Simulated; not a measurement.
A plane-wave DFT run (scalar-relativistic PAW potentials unless the input names others): input and command.

```yaml
crystal:
  lattice:
    - [3.6139272685, 0.0, 0.0]
    - [-1.8069636342, 3.1297528219, 0.0]
    - [0.0, 0.0, 5.6140273608]
  atoms:
    - { symbol: Zr, position: [0.0, 0.0, 0.0] }
    - { symbol: S, position: [0.6666666667, 0.3333333333, 0.7390929226] }
    - { symbol: S, position: [0.3333333333, 0.6666666667, 0.2609070774] }
basis:
  ecutwfc: 420
kpoints:
  mp_grid: { grid: [9, 9, 6] }
hamiltonian:
  xc: pbe
  dispersion: d3bj
scf:
  occupations: { method: gaussian, width: 0.02 }
  max_iter: 60
output:
  forces: true
  eigenvalues: true
  stress: true
magnetization:
  spin_polarized: true
  initial_magnetization: 40
```

```bash
dft run input.yaml --threads 1 --pin off --max-ram 2560MiB --backend cpu --events-out ev --progress --plain --runs-dir out
```

Abridged log:
```
Warning: where an SCF of this run starts from atoms to list the orders of its open shells, Zr (site 0, from 0) starts with 2.00 μB on its 4d shell, in the place of the 13.33 μB that the deck gives it: its open shells can hold no more by Hund's first rule. To start from spheres of the given moment, type scf.initial_density.shell_occupations: []
Warning: where an SCF of this run starts from atoms to list the orders of its open shells, S (sites 1, 2, from 0) starts with 2.00 μB on its 3p shell, in the place of the 13.33 μB that the deck gives it: its open shells can hold no more by Hund's first rule. To start from spheres of the given moment, type scf.initial_density.shell_occupations: []
Pseudopotentials: kind: paw
Pseudopotential: Zr, paw, valence charge 12, recommended cutoff 420 eV (normal)
Pseudopotential: S, paw, valence charge 6, recommended cutoff 420 eV (normal)
Functional definition: PBE
Crystal: 3 atoms, lattice volume = 63.499 Å³
Basis set: ecut = 420 eV, 1243 PW (Γ), exchange–correlation on 50×50×80 points (8 copies of the dense FFT grid, shifted against one another)
Bands: 39, of which v1, the nominal top of the filled ones, is band 12 counted from 1 (11 counted from 0)
Symmetry: 12 space group operations
Space group: P-3m1 (ITA 164), of the structure as read, at distance tolerance 4.0e-5 Å
Magnetic group: BNS 164.85 (UNI 1315), of the structure as read, at distance tolerance 4.0e-5 Å
k-points: 62 of 486
Initial density: superposition of atomic densities (chi_scale 0.1, normalization cell, long waves kept (reshape's long-wave potential 0.04 eV rms))
Starting moments: Σ|m| = 40 μB on 3 of 3 sites
Initial wavefunctions: pseudopotential atomic-orbital guess
Functional: x = pbe(κ = 0.804, μ = 0.21951497), c = pbe(β = 0.06672455)
SCF iter   1: F=—  HF=-5994.890401 eV  |F-HF|=—  |Δ(HF+E_count)|=         —  Δρ=6.88e-2 (↑6.73e-2 ↓6.88e-2) dr2=6.29e0  dr2_m=2.29e0  M=0.086 μB ∫|m|=0.291 μB  β_m=0.30  ethr=3.10e-3  ⟨swp⟩=6.1  Hψ=24273  notcnv=0  defer=164
Mixer restart at iter 1: flushing history
spin=Collinear: Kerker preconditioning applied to the charge; magnetization (m = ρ↑ − ρ↓) channel mixes plain (no charge-response kernel on spin).
SCF iter   2: F=—  HF=-5994.113919 eV  |F-HF|=—  |Δ(HF+E_count)|=   7.76e-1  Δρ=4.97e-2 (↑4.67e-2 ↓4.97e-2) dr2=3.69e0  dr2_m=1.14e0  M=0.029 μB ∫|m|=0.237 μB  β_m=0.65  ethr=3.10e-3  ⟨swp⟩=2.0  Hψ=6905  notcnv=0  defer=1417
spin=Collinear: Resta preconditioning applied to the charge; magnetization (m = ρ↑ − ρ↓) channel mixes plain (no charge-response kernel on spin).
SCF iter   3: F=—  HF=-5993.516587 eV  |F-HF|=—  |Δ(HF+E_count)|=   5.97e-1  Δρ=8.74e-3 (↑8.74e-3 ↓5.82e-3) dr2=2.05e-1  dr2_m=6.28e-3  M=0.000 μB ∫|m|=0.032 μB  β_m=0.70  ethr=3.10e-3  ⟨swp⟩=3.5  Hψ=8064  notcnv=0  defer=1436
SCF iter   4: F=—  HF=-5993.628790 eV  |F-HF|=—  |Δ(HF+E_count)|=   1.12e-1  Δρ=2.65e-3 (↑2.65e-3 ↓2.45e-3) dr2=2.24e-2  dr2_m=5.61e-4  M=0.000 μB ∫|m|=0.024 μB  β_m=0.85  ethr=8.54e-4  ⟨swp⟩=2.1  Hψ=7331  notcnv=0  defer=1428
SCF iter   5: F=—  HF=-5993.660981 eV  |F-HF|=—  |Δ(HF+E_count)|=   3.22e-2  Δρ=6.79e-4 (↑6.79e-4 ↓6.79e-4) dr2=1.45e-3  dr2_m=1.40e-5  M=0.000 μB ∫|m|=0.002 μB  β_m=0.82  ethr=9.31e-5  ⟨swp⟩=2.9  Hψ=8336  notcnv=0  defer=1428
SCF iter   6: F=—  HF=-5993.661652 eV  |F-HF|=—  |Δ(HF+E_count)|=   6.71e-4  Δρ=1.46e-4 (↑1.40e-4 ↓1.46e-4) dr2=7.45e-5  dr2_m=4.75e-7  M=0.000 μB ∫|m|=0.001 μB  β_m=0.91  ethr=6.03e-6  ⟨swp⟩=2.0  Hψ=6327  notcnv=0  defer=1428
SCF iter   7: F=—  HF=-5993.661755 eV  |F-HF|=—  |Δ(HF+E_count)|=   1.03e-4  Δρ=4.10e-5 (↑4.10e-5 ↓3.76e-5) dr2=9.70e-6  dr2_m=3.17e-8  M=0.000 μB ∫|m|=0.000 μB  β_m=0.96  ethr=3.10e-7  ⟨swp⟩=2.8  Hψ=5917  notcnv=0  defer=1428
SCF iter   8: F=—  HF=-5993.661761 eV  |F-HF|=—  |Δ(HF+E_count)|=   5.58e-6  Δρ=7.12e-6 (↑7.12e-6 ↓6.84e-6) dr2=2.01e-7  dr2_m=6.65e-10  M=0.000 μB ∫|m|=0.000 μB  β_m=0.98  ethr=4.04e-8  ⟨swp⟩=2.4  Hψ=5709  notcnv=0  defer=1428
SCF iter   9: F=—  HF=-5993.661761 eV  |F-HF|=—  |Δ(HF+E_count)|=   1.90e-7  Δρ=8.51e-7 (↑8.51e-7 ↓7.27e-7) dr2=1.77e-9  dr2_m=2.26e-11  M=0.000 μB ∫|m|=0.000 μB  β_m=0.99  ethr=8.38e-10  ⟨swp⟩=2.0  Hψ=5542  notcnv=0  defer=1428
SCF iter  10: F=-5993.661761 eV  HF=-5993.661761 eV  |F-HF|=3.63e-10  |Δ(HF+E_count)|=   4.48e-9  Δρ=2.60e-7 (↑2.60e-7 ↓2.52e-7) dr2=5.64e-10  dr2_m=7.37e-13  M=0.000 μB ∫|m|=0.000 μB  ethr=7.37e-12  ⟨swp⟩=8.8  Hψ=25588  notcnv=0
SCF 1 converged in 10 iterations: F = -5993.661761 eV  dr2 = 5.64e-10
WARN: the starting moments were not kept: the SCF closed with an absolute magnetisation of 1.1e-6 μB, where they sum to 40 μB in size (3 sites). That is at most 0.1 of that sum. Measured as dr2_m measures the in/out step, that magnetisation stands 1.1e-13 eV from none, at or under the dr2_threshold of 1.0e-7 eV: it is no larger than a step whose dr2_m would equal this threshold. The system may hold no moment; this SCF shows only that its start led to no more than that. To try another start: raise the starting moments (crystal.atoms[].spin, magnetization.per_species, magnetization.initial_magne ...
SCF converged after 10 iterations
Magnetization: 0.0000 μB (12.0000 up, 12.0000 down)
Absolute magnetization: 0.0000 μB (∫|ρ↑−ρ↓|, with the PAW one-centre terms)
Spin contamination: 0.0000 ħ² per cell (⟨S²⟩ above its minimum at these occupations)
Per-site moments (μB) at R_I (Å): [(-7.58618280e-9, 1.05158797), (6.65798607e-8, 1.05158797), (6.65798607e-8, 1.05158797)]
Free energy (F): -5993.661761 eV
Harris-Foulkes:  -5993.661761 eV  (|F-HF|=3.63e-10)
Internal energy: -5993.661761 eV  (E = F + TS)
E sigma→0 (E₀):  -5993.661761 eV
Fermi energy:    8.606942 eV
  E_disp       = -1.127631  (pairwise vdW)
--- Forces (eV/Å), atoms counted from 1 ---
  atom   1  Zr     0.00000000     0.00000000     0.00000000
  atom   2  S      0.00000000     0.00000000     0.00000071
  atom   3  S      0.00000000     0.00000000    -0.00000071
--- Stress (GPa, compression-positive) ---
        1.201182       0.000000       0.000000
        0.000000       1.201182       0.000000
        0.000000       0.000000       1.146292
  P = ⅓ Tr σ = 1.1829 GPa (11.829 kbar)
```

Apart from outputs, empty bands and the relaxation, which only the reference makes, the input differs from a reference run on usual settings in magnetization: not typed → {"spin_polarized": true, "initial_magnetization": 40}; scf.max_iter: not typed → 60. The reference, at the same geometry, ended its own course with pressure 1.18 GPa, largest force 0.000 eV/Å, gap on the mesh 0.55 eV. This run converged in 10 SCF iterations with an energy at zero smearing within 0.01 meV/atom of the reference's, pressure 1.18 GPa, largest force 0.000 eV/Å, gap on the mesh 0.55 eV.

Time: 19 s on 1 thread of Arm Neoverse V1 (shared host), peak memory 0.48 GiB.